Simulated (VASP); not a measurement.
# FeO2 (R-3m) in VASP: runs at scaled volumes, part 2 of 2

VASP 6.6.1.

### Step 3. Equation of state, PBE, collinear spin, ferromagnetic start, 12.21 Å³/atom (volume scaled by 0.96)

Contents of INCAR:

```
  PREC = Accurate
  ENCUT = 520
  EDIFF = 1E-7
  ISMEAR = -1
  SIGMA = 0.05
  LREAL = False
  LASPH = True
  NELM = 100
  ALGO = Normal
  ISIF = 2
  LWAVE = False
  LCHARG = False
  ISPIN = 2
  MAGMOM = 3 0 0
  LORBIT = 11
  LMAXMIX = 4
  GGA = PE
  NBANDS = 21
```

Contents of KPOINTS:

```
regular mesh
0
Gamma
  10 10 10
```

Contents of POSCAR:

```
FeO2
1.0
    1.4756371943      0.8519595314      4.8546284836
   -1.4756371943      0.8519595314      4.8546284836
    0.0000000000     -1.7039190628      4.8546284836
Fe O
1 2
Direct
    0.5000000000      0.5000000000      0.5000000000
    0.2320840000      0.2320840000      0.2320840000
    0.7679160000      0.7679160000      0.7679160000
```

Potentials or basis: VASP PAW PBE potentials, release 64 (Fe, O).

Command:

```sh
> cat potpaw_PBE.64/Fe/POTCAR potpaw_PBE.64/O/POTCAR > POTCAR
> mpirun -np 1 vasp_std > vasp.out
```

OUTCAR:

```text
PREC = Accurate
   ENCUT = 520
   EDIFF = 1E-7
   ISMEAR = -1
   LREAL = False
   LASPH = True
   NELM = 100
   ISIF = 2
   ISPIN = 2
   LORBIT = 11
   GGA = PE

 Found    116 irreducible k-points:

 Following reciprocal coordinates:
            Coordinates               Weight
  0.000000  0.000000  0.000000      1.000000
  0.100000  0.000000  0.000000      6.000000
  0.200000  0.000000  0.000000      6.000000
  0.300000 -0.000000  0.000000      6.000000
  0.400000  0.000000  0.000000      6.000000
  0.500000 -0.000000  0.000000      3.000000
   k-points           NKPTS =    116   k-points in BZ     NKDIM =    116   number of bands    NBANDS=     21
   number of dos      NEDOS =    301   number of ions     NIONS =      3
   total plane-waves  NPLWV =  64000
   dimension x,y,z NGX =    40 NGY =   40 NGZ =   40
   dimension x,y,z NGXF=    80 NGYF=   80 NGZF=   80
   ions per type =               1   2
   NGX,Y,Z   is equivalent  to a cutoff of  12.92, 12.92, 12.92 a.u.
   NGXF,Y,Z  is equivalent  to a cutoff of  25.85, 25.85, 25.85 a.u.
 SYSTEM =  unknown system
   PREC   = accura    normal or accurate (medium, high low for compatibility)
   ISTART =      0    job   : 0-new  1-cont  2-samecut
   ICHARG =      2    charge: 1-file 2-atom 10-const
   ISPIN  =      2    spin polarized calculation?
   LNONCOLLINEAR =      F non collinear calculations
   LSORBIT =      F    spin-orbit coupling
   LASPH  =      T    aspherical Exc in radial PAW
   ENCUT  =  520.0 eV  38.22 Ry    6.18 a.u.   9.57  9.57  9.57*2*pi/ulx,y,z
   NELM   =    100;   NELMIN=  2; NELMDL= -5     # of ELM steps
   EDIFF  = 0.1E-06   stopping-criterion for ELM
   LREAL  =      F    real-space projection
   EDIFFG = 0.1E-05   stopping-criterion for IOM
   NSW    =      0    number of steps for IOM
   IBRION =     -1    ionic relax: 0-MD 1-quasi-New 2-CG
   NFREE  =      0    steps in history (QN), initial steepest desc. (CG)
   ISIF   =      2    stress and relaxation
   ISYM   =      2    0-nonsym 1-usesym 2-fastsym
   POTIM  = 0.5000    time-step for ionic-motion
   TEBEG  =    0.0;   TEEND  =   0.0 temperature during run
   PSTRESS=    0.0 pullay stress
   NELECT =      20.0000    total number of electrons
   NUPDOWN=      -1.0000    fix difference up-down
   EMIN   =  10.00;   EMAX   =-10.00  energy-range for DOS
   EFERMI =   0.00;   METHOD = LEGACY
[... 37 lines left out ...]
 cond. band min:       1.0640767667   @ k =  -0.4000   0.2000   0.1000
 fundamental gap:      0.0012448773
 Fermi energy:         1.0640644556

 spin component 1

 k-point     1 :       0.0000    0.0000    0.0000
  band No.  band energies     occupation
      1     -18.3618      1.00000
      2     -16.3633      1.00000
      3      -4.7776      1.00000
      4      -4.6834      1.00000
      5      -4.6834      1.00000
      6      -1.5997      1.00000
[... 133 lines left out ...]
     20      20.5419      0.00000
     21      22.7746      0.00000

 [... further k-points ...]

 spin component 2

 k-point     1 :       0.0000    0.0000    0.0000
  band No.  band energies     occupation
      1     -18.2463      1.00000
      2     -16.2651      1.00000
      3      -4.1927      1.00000
      4      -4.0510      1.00000
      5      -4.0510      1.00000
      6      -0.5786      1.00000
[... 133 lines left out ...]
     20      21.0325      0.00000
     21      23.0101      0.00000

 [... further k-points ...]

------------------------ aborting loop because EDIFF is reached ----------------------------------------

  FORCE on cell =-STRESS in cart. coord.  units (eV):
  Direction    XX          YY          ZZ          XY          YZ          ZX
  --------------------------------------------------------------------------------------
  -------------------------------------------------------------------------------------
  Total       -4.0763791     -4.0763791     -1.5301733      0.0000000      0.0000000      0.0000000
  in kB     -178.3525552   -178.3525552    -66.9491983      0.0000000      0.0000000      0.0000000
  external PRESSURE =    -141.2181029 kB  Pullay stress =       0.0000000 kB

 VOLUME and BASIS-vectors are now :
 -----------------------------------------------------------------------------
  energy-cutoff  :      520.00
  volume of cell :       36.62
      direct lattice vectors                 reciprocal lattice vectors
     1.475637194  0.851959531  4.854628484     0.338836675  0.195627445  0.068662995
    -1.475637194  0.851959531  4.854628484    -0.338836675  0.195627445  0.068662995
     0.000000000 -1.703919063  4.854628484     0.000000000 -0.391254891  0.068662995

 POSITION                                       TOTAL-FORCE (eV/Angst)
 -----------------------------------------------------------------------------------
      0.00000      0.00000      7.28194         0.000000      0.000000     -0.000000
      0.00000      0.00000      3.38004        -0.000000      0.000000     -0.842878
      0.00000      0.00000     11.18384        -0.000000     -0.000000      0.842878
 -----------------------------------------------------------------------------------
    total drift:                                0.000000      0.000000     -0.000000

  FREE ENERGIE OF THE ION-ELECTRON SYSTEM (eV)
  ---------------------------------------------------
  free  energy   TOTEN  =       -21.3128793163 eV

  energy  without entropy=      -21.2787391026  energy(sigma->0) =      -21.29580921

 total charge

# of ion       s       p       d       tot
------------------------------------------
    1        0.411   0.629   6.052   7.092
    2        1.585   3.321   0.000   4.906
    3        1.585   3.321   0.000   4.906
--------------------------------------------------
tot          3.582   7.271   6.052  16.905

 magnetization (x)

# of ion       s       p       d       tot
------------------------------------------
    1        0.022   0.030   1.799   1.851
    2        0.003   0.050   0.000   0.053
    3        0.003   0.050   0.000   0.053
--------------------------------------------------
tot          0.028   0.130   1.799   1.957
```

Run time: 9.9 min. Hardware: 1 thread of Intel Xeon Platinum 8488C (Sapphire Rapids), shared host; peak memory 0.38 GiB.

Results:

- Free energy: -21.3129 eV
- Pressure: -14.1 GPa
- Largest force: 0.843 eV/Å
- Band gap on the k mesh: none (metal or under the smearing width)
- Net moment: 2.00 μB per cell
- Site moments: Fe +1.85; O +0.05 μB
- Valence electrons inside the program's atomic spheres: Fe 7.09; O 4.91

Caveat: a cell with one magnetic atom can't hold antiferromagnetic order, which such compounds often take; semilocal functionals often make such compounds metallic where correlation or magnetic order opens a gap, which also shifts bond lengths.

### Step 4. Equation of state, PBE, collinear spin, ferromagnetic start, 12.46 Å³/atom (volume scaled by 0.98)

Contents of INCAR:

```
  ALGO = Normal
  EDIFF = 1E-7
  ENCUT = 520
  GGA = PE
  ISIF = 2
  ISMEAR = -1
  ISPIN = 2
  LASPH = True
  LCHARG = False
  LMAXMIX = 4
  LORBIT = 11
  LREAL = False
  LWAVE = False
  MAGMOM = 3 0 0
  NBANDS = 21
  NELM = 100
  PREC = Accurate
  SIGMA = 0.05
```

Contents of KPOINTS:

```
k-points
0
Gamma
  10 10 10
```

Contents of POSCAR:

```
FeO2
1.0
    1.4858143242      0.8578353000      4.8881097381
   -1.4858143242      0.8578353000      4.8881097381
    0.0000000000     -1.7156706001      4.8881097381
Fe O
1 2
Direct
    0.5000000000      0.5000000000      0.5000000000
    0.2320840000      0.2320840000      0.2320840000
    0.7679160000      0.7679160000      0.7679160000
```

Command:

```sh
> cat potpaw_PBE.64/Fe/POTCAR potpaw_PBE.64/O/POTCAR > POTCAR
> mpirun -np 1 vasp_std > vasp.out
```

Run time: 10 min. Hardware: 1 thread of Intel Xeon Platinum 8488C (Sapphire Rapids), shared host; peak memory 0.37 GiB.

The run converged. Its results:

```yaml
Free_energy: -21.2409 eV
Pressure: -16.4 GPa
Largest_force: 1.046 eV/Å
Band_gap_on_the_k_mesh: none (metal or under the smearing width)
Net_moment: 2.00 μB per cell
Site_moments: Fe +1.87; O +0.04 μB
Valence_electrons_inside_the_program's_atomic_spheres: Fe 7.04; O 4.90
```

Caveat: a cell with one magnetic atom can't hold antiferromagnetic order, which such compounds often take; semilocal functionals often make such compounds metallic where correlation or magnetic order opens a gap, which also shifts bond lengths; forces of over 1 eV/Å show positions far from the minimum, so gaps and moduli don't describe the material at rest.
